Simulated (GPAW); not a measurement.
# TiPd3 (Pm-3m) in GPAW: further runs

The runs below take TiPd3 through band structure, with PBEsol.

All numbers are computed with GPAW 26.7.0; they aren't measurements. Logs are shortened: lines on timing, memory, paths and dates and some standing lists are left out, and cuts for length are marked. The log counts tension as positive stress, the text compression.

## 1. Starting point

Symmetry: Pm-3m, No. 221, cubic system. The conventional cell has a = 3.820 Å, b = 3.820 Å, c = 3.820 Å, α = 90.00°, β = 90.00°, γ = 90.00°. Around Pd (site symmetry 4/mmm) lie 8 Pd at 2.70 Å and 4 Ti at 2.70 Å. Ti (site symmetry m-3m) is surrounded by 12 Pd at 2.70 Å.

## 2. Band structure, PBEsol

run.py reads:

```python
from ase import Atoms
from ase.dft.bandgap import bandgap
from ase.io import write
from ase.units import GPa
from gpaw import GPAW, PW, setup_paths

setup_paths.insert(0, '.')

atoms = Atoms(['Pd', 'Pd', 'Pd', 'Ti'],
              cell=[[3.82, 0.0, 0.0],
                    [0.0, 3.82, 0.0],
                    [0.0, 0.0, 3.82]],
              scaled_positions=[[0.5, 0.5, 0.0],
                                [0.5, 0.0, 0.5],
                                [0.0, 0.5, 0.5],
                                [0.0, 0.0, 0.0]],
              pbc=True)

calc = GPAW(mode=PW(600),
            xc='PBEsol',
            kpts={'size': (7, 7, 7), 'gamma': True},
            occupations={'name': 'fermi-dirac', 'width': 0.05},
            nbands=52,
            convergence={'density': 1e-05, 'energy': 1e-05},
            maxiter=150,
            txt='gpaw.txt')
atoms.calc = calc
energy = atoms.get_potential_energy()
forces = atoms.get_forces()
stress = atoms.get_stress()
calc.write('gs.gpw')
write('result.traj', atoms)
print(f'Energy: {energy:.6f} eV')
print('Forces (eV/A):')
print(forces.round(4))
print('Stress (GPa):', (stress / GPa).round(3))
print('Fermi level:', round(calc.get_fermi_level(), 4), 'eV')
print(f'Gap: {bandgap(calc)[0]:.4f} eV, direct: {bandgap(calc, direct=True)[0]:.4f} eV')

path = atoms.cell.bandpath('GXMGRX,MR', npoints=80, eps=1e-4)
bs_calc = calc.fixed_density(kpts=path, symmetry='off', nbands=71,
                             convergence={'bands': 'CBM+6.0', 'eigenstates': 1e-6}, txt='bands.txt')
bs = bs_calc.band_structure()
bs.write('bs.json')
print(f'Gap on the path: {bandgap(bs_calc)[0]:.4f} eV')
```

Potentials or basis: PAW data sets generated in the run's folder for this functional, pw.

Command:

```
gpaw-setup -f PBEsol Pd Ti
OMP_NUM_THREADS=1 python run.py
```

gpaw.txt:

```text
__  _  _
 | _ |_)|_||  |
 |__||  | ||/\| - 26.7.0

Input parameters:
  mode=PW(ecut=600.0),
  convergence={'density': 1e-05, 'energy': 1e-05},
  kpts=MonkhorstPack(size=(7, 7, 7), gamma=True),
  maxiter=150,
  nbands=52,
  occupations=Occupations(name='fermi-dirac', width=0.05),
  xc=XC(name='PBEsol')

Diagonalizing LCAO Hamiltonian
Converting LCAO to pw mode
   .--------.
  /|        |
 * |        |
 |Pd        |
 | |        |
 | .-Pd-----.
 |/    Pd  /
 Ti-------*

Atoms  # Å, Bohr magnetons
|   | symbol |        x |        y |        z |    initial magnetic moments |
|---|--------|----------|----------|----------|-----------------------------|
| 0 |     Pd | 1.910000 | 1.910000 | 0.000000 | ( 0.0000,  0.0000,  0.0000) |
| 1 |     Pd | 1.910000 | 0.000000 | 1.910000 | ( 0.0000,  0.0000,  0.0000) |
| 2 |     Pd | 0.000000 | 1.910000 | 1.910000 | ( 0.0000,  0.0000,  0.0000) |
| 3 |     Ti | 0.000000 | 0.000000 | 0.000000 | ( 0.0000,  0.0000,  0.0000) |

Unit cell  # Å
| periodic |        x |        y |        z |  lengths |    angles |
|----------|----------|----------|----------|----------|-----------|
|      yes | 3.820000 | 0.000000 | 0.000000 | 3.820000 | 90.000000 |
|      yes | 0.000000 | 3.820000 | 0.000000 | 3.820000 | 90.000000 |
|      yes | 0.000000 | 0.000000 | 3.820000 | 3.820000 | 90.000000 |

Number of symmetries: 48
Symmetry operations  # r_c * U_cc + t_c -> r_c
|    | kind |            matrix            |
|----|------|------------------------------|
|  0 |  E   |  1, 0, 0,  0, 1, 0,  0, 0, 1 |
|  1 |  σ   |  1, 0, 0,  0, 1, 0,  0, 0,-1 |
|  2 |  σ   |  1, 0, 0,  0, 0, 1,  0, 1, 0 |
|  3 |  C4  |  1, 0, 0,  0, 0, 1,  0,-1, 0 |
|  4 |  C4  |  1, 0, 0,  0, 0,-1,  0, 1, 0 |
|  5 |  σ   |  1, 0, 0,  0, 0,-1,  0,-1, 0 |
|  6 |  σ   |  1, 0, 0,  0,-1, 0,  0, 0, 1 |
|  7 |  C2  |  1, 0, 0,  0,-1, 0,  0, 0,-1 |
|  8 |  σ   |  0, 1, 0,  1, 0, 0,  0, 0, 1 |
|  9 |  C2  |  0, 1, 0,  1, 0, 0,  0, 0,-1 |
| 10 |  C3  |  0, 1, 0,  0, 0, 1,  1, 0, 0 |
| 11 |  S6  |  0, 1, 0,  0, 0, 1, -1, 0, 0 |
| 12 |  S6  |  0, 1, 0,  0, 0,-1,  1, 0, 0 |
| 13 |  C3  |  0, 1, 0,  0, 0,-1, -1, 0, 0 |
| 14 |  C4  |  0, 1, 0, -1, 0, 0,  0, 0, 1 |
| 15 |  S4  |  0, 1, 0, -1, 0, 0,  0, 0,-1 |
| 16 |  C3  |  0, 0, 1,  1, 0, 0,  0, 1, 0 |
| 17 |  S6  |  0, 0, 1,  1, 0, 0,  0,-1, 0 |
| 18 |  σ   |  0, 0, 1,  0, 1, 0,  1, 0, 0 |
| 19 |  C4  |  0, 0, 1,  0, 1, 0, -1, 0, 0 |
| 20 |  C2  |  0, 0, 1,  0,-1, 0,  1, 0, 0 |
| 21 |  S4  |  0, 0, 1,  0,-1, 0, -1, 0, 0 |
| 22 |  S6  |  0, 0, 1, -1, 0, 0,  0, 1, 0 |
| 23 |  C3  |  0, 0, 1, -1, 0, 0,  0,-1, 0 |
| 24 |  S6  |  0, 0,-1,  1, 0, 0,  0, 1, 0 |
| 25 |  C3  |  0, 0,-1,  1, 0, 0,  0,-1, 0 |
| 26 |  C4  |  0, 0,-1,  0, 1, 0,  1, 0, 0 |
| 27 |  σ   |  0, 0,-1,  0, 1, 0, -1, 0, 0 |
| 28 |  S4  |  0, 0,-1,  0,-1, 0,  1, 0, 0 |
| 29 |  C2  |  0, 0,-1,  0,-1, 0, -1, 0, 0 |
| 30 |  C3  |  0, 0,-1, -1, 0, 0,  0, 1, 0 |
| 31 |  S6  |  0, 0,-1, -1, 0, 0,  0,-1, 0 |
| 32 |  C4  |  0,-1, 0,  1, 0, 0,  0, 0, 1 |
| 33 |  S4  |  0,-1, 0,  1, 0, 0,  0, 0,-1 |
| 34 |  S6  |  0,-1, 0,  0, 0, 1,  1, 0, 0 |
| 35 |  C3  |  0,-1, 0,  0, 0, 1, -1, 0, 0 |
| 36 |  C3  |  0,-1, 0,  0, 0,-1,  1, 0, 0 |
| 37 |  S6  |  0,-1, 0,  0, 0,-1, -1, 0, 0 |
| 38 |  σ   |  0,-1, 0, -1, 0, 0,  0, 0, 1 |
| 39 |  C2  |  0,-1, 0, -1, 0, 0,  0, 0,-1 |
| 40 |  σ   | -1, 0, 0,  0, 1, 0,  0, 0, 1 |
| 41 |  C2  | -1, 0, 0,  0, 1, 0,  0, 0,-1 |
| 42 |  C2  | -1, 0, 0,  0, 0, 1,  0, 1, 0 |
| 43 |  S4  | -1, 0, 0,  0, 0, 1,  0,-1, 0 |
[... 77 lines left out ...]
  Ti:
    name:    Titanium
    Z:       22.0
    valence: 12
    core:    10
    charge:  0.0  # [|e|]
    compensation charges:
      type: gauss
      rc: 0.38  # [Å]
      lmax: 2
    cutoffs:
      filter: 2.23  # [Å]
      core: 1.02  # [Å]
    projectors
    | kind |    occ | energy [eV] | rcut [Å] |
    |------|--------|-------------|----------|
    |   3s |  2.000 |     -62.441 |    1.270 |
    |   4s |  2.000 |      -4.477 |    1.270 |
    |   3p |  6.000 |     -38.776 |    1.058 |
    |   4p |  0.000 |      -1.449 |    1.058 |
    |   3d |  2.000 |      -4.275 |    1.058 |
    |    d |        |      22.937 |    1.058 |

    Using partial waves for Ti as LCAO basis

Reference energy: -434679.548205  # eV

eigensolver:
  PPCG
  Converge bands: occupied
  niter=2

density mixing:
  MSR1-Mixer
  Pratt-step length: 0.05
  Maximum mixing coefficient: 0.75
  Old densities: 10
  SVD Regularization: 0.005
  Good broyden scale: 1.0
  Trust region scale: 1.0
  Backstep threshold: 4.0
  History deletion threshold: 6.0
  Fourier metric: weight=20.0, sigma=0.015

occupation numbers:
  Fermi-Dirac:
    width: 0.0500  # eV

poisson solver:
  ecut: 4800.0  # eV

xc functional:
  name: PBEsol with 2 nearest neighbor stencil

convergence criteria:
- Maximum integral of absolute [dens]ity change: 1e-05 electrons / valence electron
- Maximum [total energy] change in last 3 cyles: 1e-05 eV / valence electron
- Maximum integral of absolute [eigenst]ate change: 4e-08 eV^2 / valence electron
maximum number of iterations: 150

SCF iterations
|iter     | |      energy | eigst |  dens |
|---------|-|-------------|-------|-------|
|iter:   1| |  -34.401995 | +0.45 |       |
|iter:   2| |  -27.022295 | -1.07 | -0.68 |
|iter:   3| |  -25.588991 | -1.98 | -1.01 |
|iter:   4| |  -24.048162 | -1.56 | -1.13 |
|iter:   5| |  -23.683954 | -1.86 | -1.45 |
|iter:   6| |  -23.634040 | -3.15 | -1.95 |
|iter:   7| |  -23.607304 | -2.87 | -2.14 |
|iter:   8| |  -23.600248 | -4.12 | -2.48 |
|iter:   9| |  -23.598634 | -4.42 | -2.84 |
|iter:  10| |  -23.598574 | -5.47 | -3.51 |
|iter:  11| |  -23.598570c| -6.02 | -4.06 |
|iter:  12| |  -23.598570c| -6.99 | -5.14c|
|iter:  13| |  -23.598570c| -7.48c| -5.52c|

Converged in 13 steps
Energy contributions relative to reference atoms: (reference = -434679.548205)

Energy contributions:
  Kinetic:           1.064981
  Coulomb:         -15.040913
  Zero:             -0.250688
  External:          0.000000
  Xc:               -9.366204
  Entropy:          -0.011494
  Spinorbit:         0.000000
  ----------------------------
  Free energy:     -23.604317
  Extrapolated:    -23.598570

dipole moment: (-23.706046, -23.706046, -23.706046)  # |e|*Ang

Fermi level: 11.482
Eigenvalues  # (at kpt = [0.000, 0.000, 0.000])
| band index |      eig [eV] | occ [0-2] |
|------------|---------------|-----------|
|          0 |       -46.408 |     2.000 |
|        ... |               |           |
|         21 |         7.895 |     2.000 |
|         22 |         7.895 |     2.000 |
|         23 |         9.543 |     2.000 |
|         24 |         9.543 |     2.000 |
|         25 |        10.312 |     2.000 |
|         26 |        10.853 |     2.000 |
[... 8 lines left out ...]
|         35 |        13.893 |     0.000 |
|         36 |        13.893 |     0.000 |
|        ... |               |           |
|         51 |        33.136 |     0.000 |

No gap
No difference between direct/indirect transitions

Forces  # eV/Ang
|        x |        y |        z |
|----------|----------|----------|
| -0.00000 | -0.00000 |  0.00000 |  # Pd   0
|  0.00000 | -0.00000 | -0.00000 |  # Pd   1
| -0.00000 |  0.00000 |  0.00000 |  # Pd   2
| -0.00000 | -0.00000 | -0.00000 |  # Ti   3

Stress tensor  # eV/Ang^3
|         x |         y |         z |
|-----------|-----------|-----------|
| -0.055134 |  0.000000 |  0.000000 |
|  0.000000 | -0.055134 |  0.000000 |
|  0.000000 |  0.000000 | -0.055134 |

# Writing to gs.gpw (mode='')
```

bands.txt:

```text
Diagonalizing LCAO Hamiltonian
Converting LCAO to pw mode
convergence criteria:
- Maximum integral of absolute [eigenst]ate change: 1e-06 eV^2 / valence electron
maximum number of iterations: 150

SCF iterations
|iter     | |      energy | eigst |  dens |
|---------|-|-------------|-------|-------|
|iter:   1| |             | +0.51 |       |
[... 86 lines left out ...]
         [0.5       , 0.5       , 0.18181818],
         [0.5       , 0.5       , 0.22727273],
         [0.5       , 0.5       , 0.27272727],
         [0.5       , 0.5       , 0.31818182],
         [0.5       , 0.5       , 0.36363636],
         [0.5       , 0.5       , 0.40909091],
         [0.5       , 0.5       , 0.45454545],
         [0.5       , 0.5       , 0.5       ]])),
  maxiter=150,
  nbands=71,
  occupations=Occupations(name='fermi-dirac', width=0.05),
  symmetry=Symmetry(point_group=False, time_reversal=False),
  xc=XC(name='PBEsol')
```

Wall time 2.4 min (1 thread of Arm Neoverse V2, shared host); peak memory 0.44 GiB.

Results:

```yaml
Free_energy: -23.6043 eV
Pressure: 8.8 GPa
Band_gap_along_the_path: none (metal or under the smearing width)
```

Levels at the corners of the path, in eV from the Fermi level:
| point | band 27 | band 28 | band 29 | band 30 | band 31 | band 32 | band 33 | band 34 |
| --- | --- | --- | --- | --- | --- | --- | --- | --- |
| Γ | -0.63 | -0.63 | -0.63 | 1.20 | 1.20 | 1.90 | 1.90 | 1.90 |
| X | -2.67 | -2.60 | -1.71 | -0.63 | -0.17 | -0.17 | 0.57 | 0.60 |
| M | -3.07 | -2.54 | -2.38 | -2.33 | 0.21 | 0.21 | 0.47 | 1.50 |
| Γ | -0.63 | -0.63 | -0.63 | 1.20 | 1.20 | 1.90 | 1.90 | 1.90 |
| R | -1.04 | -1.04 | -0.11 | -0.11 | -0.11 | -0.09 | 1.01 | 1.01 |
| X | -2.67 | -2.60 | -1.71 | -0.63 | -0.17 | -0.17 | 0.57 | 0.60 |
| M | -3.07 | -2.54 | -2.38 | -2.33 | 0.21 | 0.21 | 0.47 | 1.50 |
| R | -1.04 | -1.04 | -0.11 | -0.11 | -0.11 | -0.09 | 1.01 | 1.01 |

## 3. Band structure, PBEsol, spin-orbit coupling, no magnetisation

Edit run.py of step 2 so:

```diff
@@ -1 +1,2 @@
+import numpy as np
 from ase import Atoms
@@ -5,2 +6,3 @@
 from gpaw import GPAW, PW, setup_paths
+from gpaw.spinorbit import soc_eigenstates
 
@@ -45 +47,7 @@
 print(f'Gap on the path: {bandgap(bs_calc)[0]:.4f} eV')
+
+soc = soc_eigenstates(bs_calc, theta=54.7, phi=45)
+np.savetxt('soc_bands.dat', soc.eigenvalues(), fmt='%.4f')
+mesh = soc_eigenstates('gs.gpw', theta=54.7, phi=45)
+np.savetxt('soc_mesh.dat', mesh.eigenvalues(), fmt='%.4f')
+print('Fermi level with spin-orbit coupling:', round(mesh.fermi_level, 4), 'eV')
```

Potentials or basis: PAW data sets generated in the run's folder for this functional, pw.

Command:

```
gpaw-setup -f PBEsol Pd Ti
OMP_NUM_THREADS=1 python run.py
```

It took 2.5 min on 1 thread of Arm Neoverse V2, shared host; peak memory 0.62 GiB.

It converged, with:

| Quantity | Value |
| --- | --- |
| Free energy | -23.6043 eV |
| Pressure | 8.8 GPa |
| Band gap along the path | none (metal or under the smearing width) |

Levels at the corners of the path, in eV from the Fermi level:
```tsv
point	band 56	band 57	band 58	band 59	band 60	band 61	band 62	band 63	band 64	band 65
Γ	-0.57	-0.57	-0.57	1.21	1.21	1.21	1.21	1.89	1.89	1.89
X	-2.58	-1.69	-1.69	-0.62	-0.62	-0.18	-0.18	-0.16	-0.16	0.57
M	-2.52	-2.35	-2.35	-2.32	-2.32	0.20	0.20	0.22	0.22	0.47
Γ	-0.57	-0.57	-0.57	1.21	1.21	1.21	1.21	1.89	1.89	1.89
R	-0.99	-0.18	-0.18	-0.18	-0.18	-0.08	-0.08	0.04	0.04	0.86
X	-2.58	-1.69	-1.69	-0.62	-0.62	-0.18	-0.18	-0.16	-0.16	0.57
M	-2.52	-2.35	-2.35	-2.32	-2.32	0.20	0.20	0.22	0.22	0.47
R	-0.99	-0.18	-0.18	-0.18	-0.18	-0.08	-0.08	0.04	0.04	0.86
```

Caveat: spin-orbit coupling was added after a scalar SCF, so levels and gaps hold it while energy, forces, pressure and moments don't; this program's spin-orbit splittings come out too wide for heavy elements.
